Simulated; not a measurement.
## Varying the input for RbFeF$_{3}$

All trials start from this input:

```yaml
crystal:
  lattice:
    - [4.220695, 0.0, 0.0]
    - [0.0, 4.220695, 0.0]
    - [0.0, 0.0, 4.220695]
  atoms:
    - { symbol: Rb, position: [0.0, 0.0, 0.0] }
    - { symbol: Fe, position: [0.5, 0.5, 0.5], spin: 4.0 }
    - { symbol: F, position: [0.0, 0.5, 0.5] }
    - { symbol: F, position: [0.5, 0.0, 0.5] }
    - { symbol: F, position: [0.5, 0.5, 0.0] }
basis:
  ecutwfc: 420
kpoints:
  mp_grid: { grid: [4, 4, 4] }
hamiltonian:
  xc: pbe
scf:
  occupations: { method: gaussian, width: 0.1 }
  lower_state_search: "off"
output:
  forces: true
  stress: true
  eigenvalues: true
  populations: true
magnetization:
  spin_polarized: true
```

Command:

```bash
dft run input.yaml --threads 1 --pin off --max-ram 1331MiB --backend cpu --events-out ev --progress --plain --runs-dir out
```

The run converges in 14 SCF iterations on 10 irreducible k-points: pressure -0.21 GPa, no gap, cell moment 4.00 μB.

These settings were drawn at random to show what each does; none of the numbers is a converged property of the crystal. Each trial's input is given as a difference from the reference's; energies are extrapolated to zero smearing where there is one, and pressure is positive in compression.

Trial 1:

```diff
 crystal:
   atoms:
-    - { symbol: Fe, position: [0.5, 0.5, 0.5], spin: 4.0 }
+    - { symbol: Fe, position: [0.5, 0.5, 0.5], spin: 3.79 }
 kpoints:
-  mp_grid: { grid: [4, 4, 4] }
+  mp_grid: { grid: [2, 2, 2], shift: [0.5, 0.03, 0.59] }
```

The run converges in 15 SCF iterations on 4 irreducible k-points: energy 6.16 meV per atom below the reference, pressure -0.15 GPa, no gap, cell moment 4.00 μB. It warns that the mesh lowers the symmetry.

Trial 2:

```diff
 crystal:
   atoms:
-    - { symbol: Fe, position: [0.5, 0.5, 0.5], spin: 4.0 }
+    - { symbol: Fe, position: [0.5, 0.5, 0.5], spin: 3.79 }
 basis:
-  ecutwfc: 420
+  ecutwfc: 220
 hamiltonian:
-  xc: pbe
+  xc: pw92
```

The run converges in 12 SCF iterations on 10 irreducible k-points: pressure -16.11 GPa (unreliable at so low a cutoff), no gap, cell moment 4.00 μB. It warns that the cutoff lies under the recommended one, 420 eV for these potentials.

Trial 3:

```diff
 crystal:
   atoms:
-    - { symbol: Fe, position: [0.5, 0.5, 0.5], spin: 4.0 }
+    - { symbol: Fe, position: [0.5, 0.5, 0.5], spin: 3.79 }
 kpoints:
-  mp_grid: { grid: [4, 4, 4] }
+  mp_grid: { grid: [2, 2, 2] }
 hamiltonian:
+  dispersion: d3bj
```

The run converges in 12 SCF iterations on 4 irreducible k-points: pressure -1.75 GPa, no gap, cell moment 4.00 μB.

Trial 4:

```diff
 crystal:
   atoms:
-    - { symbol: Fe, position: [0.5, 0.5, 0.5], spin: 4.0 }
+    - { symbol: Fe, position: [0.5, 0.5, 0.5], spin: 3.79 }
 basis:
-  ecutwfc: 420
+  ecutwfc: 320
+  ecutrho_ratio: 12
 kpoints:
-  mp_grid: { grid: [4, 4, 4] }
+  mp_grid: { kspacing: 1.3 }
 hamiltonian:
+  hubbard: { sites: [{ species: Fe, l: d, u_eff: 4.7 }] }
+  dispersion: d3bj
 scf:
+  mixing: { beta: 0.82, preconditioner: local_kerker }
+  max_iter: 55
```

The run converges in 12 SCF iterations on 4 irreducible k-points: pressure -0.64 GPa, no gap, cell moment 4.00 μB. It warns that the cutoff lies under the recommended one, 420 eV for these potentials; that the count of filled bands differs between k-points. Under a U the state reached may not be the lowest.

Trial 5:

```diff
 crystal:
   atoms:
-    - { symbol: Fe, position: [0.5, 0.5, 0.5], spin: 4.0 }
+    - { symbol: Fe, position: [0.5, 0.5, 0.5], spin: 3.79 }
 basis:
-  ecutwfc: 420
+  ecutwfc: 290
+  xc_grid: 1
 hamiltonian:
+  dispersion: d3bj
 scf:
-  occupations: { method: gaussian, width: 0.1 }
+  occupations: { method: cold }
```

The run converges in 11 SCF iterations on 10 irreducible k-points: pressure -0.73 GPa, no gap, cell moment 4.00 μB. It warns that the cutoff lies under the recommended one, 420 eV for these potentials; that the state wasn't tested for a lower one.

Trial 6:

```diff
 crystal:
   atoms:
-    - { symbol: Fe, position: [0.5, 0.5, 0.5], spin: 4.0 }
+    - { symbol: Fe, position: [0.5, 0.5, 0.5], spin: 3.79 }
 basis:
-  ecutwfc: 420
+  ecutwfc: 490
 hamiltonian:
-  xc: pbe
+  xc: blyp
```

The run converges in 13 SCF iterations on 10 irreducible k-points: pressure 1.86 GPa, no gap, cell moment 4.00 μB.

Time and hardware: 7 timed runs behind this (inputs of 5 atoms) needed 4.9 to 13 s of wall time each (median 7.1 s), on one thread (processor not recorded). For example: PBE+D3(BJ) single point (2 runs), 5.8 to 6.2 s each; PBE single point (2 runs), 7.1 to 11 s each; PBE+D3(BJ)+U single point, 11 s; BLYP single point, 13 s. Each time covers all that its run computed. The program was a development build.
